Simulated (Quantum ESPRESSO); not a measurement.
TiPbO3: zone-centre phonons under several settings

```
Pb Ti O
1.0
     3.96905    0.00000    0.00000
     0.00000    3.96905    0.00000
     0.00000    0.00000    3.96905
Pb Ti O
1 1 3
Direct
  0.00000 0.00000 0.00000
  0.50000 0.50000 0.50000
  0.00000 0.50000 0.50000
  0.50000 0.50000 0.00000
  0.50000 0.00000 0.50000
```

Measurements of this composition are mostly on another form, of space group No. 99.

All runs used Quantum ESPRESSO 7.5; occupations smeared at first, fixed for the response.

| level | potentials | k mesh (s: shifted) | geometry | spin | cutoff (eV) | volume (Å³/atom) | pressure (GPa) | lowest optical mode without the field (cm⁻¹) | highest optical mode without the field (cm⁻¹) | sum of the Born charges (e) |
| --- | --- | --- | --- | --- | --- | --- | --- | --- | --- | --- |
| WC | PseudoDojo 0.4.1 SR PBE standard | 6 × 6 × 6s | given cell, atoms relaxed | no spin polarisation | 1143 | 12.51 | -6.5 | 188i | 453 | 0.02 |
| LDA | GBRV 1.5 LDA | 2 × 2 × 2s | given cell | collinear spin, ferromagnetic start | 612 | 12.51 | -11.2 | 93i | 468 | -0.46 |
| vdW-DF-cx | PseudoDojo 0.4.1 SR PBE standard | 4 × 4 × 4s | relaxed cell | no spin polarisation | 1143 | ? | 0.0 | ? | ? | ? |
| vdW-DF-cx | PseudoDojo 0.4.1 SR PBE standard | 4 × 4 × 4s | given cell, atoms relaxed | no spin polarisation | 1143 | 12.51 | -5.7 | 154i | 459 | 0.19 |
| PBE | SSSP 1.3 efficiency PBE | 6 × 6 × 6s | relaxed cell | no spin polarisation | 748 | 12.47 | 0.0 | 185i | 461 | 0.01 |
| WC | PseudoDojo 0.4.1 SR PBE standard | 6 × 6 × 6s | relaxed cell | no spin polarisation | 1143 | 12.06 | 0.0 | 140i | 488 | 0.02 |
| PBEsol | PseudoDojo 0.4.1 SR PBEsol standard | 6 × 6 × 6s | relaxed cell | no spin polarisation | 1143 | 12.03 | 0.0 | 146i | 486 | 0.02 |

What stands in the row left open?

Volume 12.10 Å³/atom; lowest optical mode without the field 103i cm⁻¹; highest optical mode without the field 490 cm⁻¹; sum of the Born charges 0.19 e.

Values marked i are imaginary: the cell is unstable against those modes at that level, or the meshes are too thin.

Caveats: some runs use coarse meshes; some modes are imaginary; the potentials were made for another functional, which shifts forces and pressure (some runs); the cell is more than 3 GPa from zero pressure, which shifts response properties (some runs).

For the row left open. Caveat: the potentials were made for another functional, which shifts forces and pressure; some modes are imaginary; the Born charges break their sum rule by 0.19 e, a sign of too thin a mesh.

Wall times: LDA phonon run, 7.7 min; vdW-DF-cx phonon run (2 runs), 15 to 17 min each; WC phonon run (2 runs), 23 to 27 min each; PBE phonon run, 25 min; PBEsol phonon run, 27 min. They ran on one thread of various Arm Neoverse and Intel Xeon processors. The times give a sense of scale, and aren't a controlled comparison. The hosts were shared with other jobs, which can slow a run.
